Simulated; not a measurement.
Crystal: LiSi.

```
CELL_PARAMETERS angstrom
0.00000 3.11061 3.11061
3.11061 0.00000 3.11061
3.11061 3.11061 0.00000
ATOMIC_POSITIONS crystal
Si 0.50000 0.50000 0.50000
Si 0.75000 0.75000 0.75000
Li 0.25000 0.25000 0.25000
Li 0.00000 0.00000 0.00000
```

The cell comes from a database or a generator and needn't be the stable form of this composition.

| Quantity | Value |
| --- | --- |
| Program | unnamed code |
| Task | relaxation of cell and atoms |
| Functional | BLYP |
| Potentials or basis | built-in PAW |
| Cutoff | 420 eV (not typed: the program's choice for these potentials) |
| k mesh | 7 × 7 × 7 |
| Occupations | fermi-dirac, width 0.05 eV |
| Spin | no spin polarisation |

At the start: volume 15.05 Å³/atom.

Q: How do energy, volume and symmetry change on relaxing?

A: It ends after 5 steps and the volume is 16.36 Å³/atom (+8.7 %); space group Fd-3m (No. 227, to 0.05 Å).

Step by step:
| step | energy change (eV) | largest force (eV/Å) | volume (Å³) |
| --- | --- | --- | --- |
| 1 | 0.0000 | 0.0000 | 60.20 |
| 2 | -0.0457 | 0.0000 | 64.07 |
| 3 | -0.0486 | 0.0000 | 65.29 |
| 4 | -0.0486 | 0.0000 | 65.43 |
| 5 | -0.0496 | 0.0000 | 65.43 |

Final structure:
```
Si Li
1.0
     0.00000    3.19821    3.19821
     3.19821    0.00000    3.19821
     3.19821    3.19821    0.00000
Si Li
2 2
Direct
  0.50000 0.50000 0.50000
  0.75000 0.75000 0.75000
  0.25000 0.25000 0.25000
  0.00000 0.00000 0.00000
```

Caveat: the plane-wave basis is chosen anew once the cell has moved, so the energies of steps on either side of that aren't comparable; the PAW data sets come from PBE, with cores solved anew for the run's functional, which leaves a small shift of forces and pressure.

Timing: the BLYP cell relaxation behind this (4 atoms in its input) took 3.3 s (wall time) on 2 threads of Arm Neoverse V2, with a peak memory of 0.32 GiB. Launch command: `dft run input.yaml --threads 2 --pin off --max-ram 5632MiB --backend cpu --events-out ev --progress --plain --runs-dir out`. The host was shared, so the time is rough. The program was a development build.
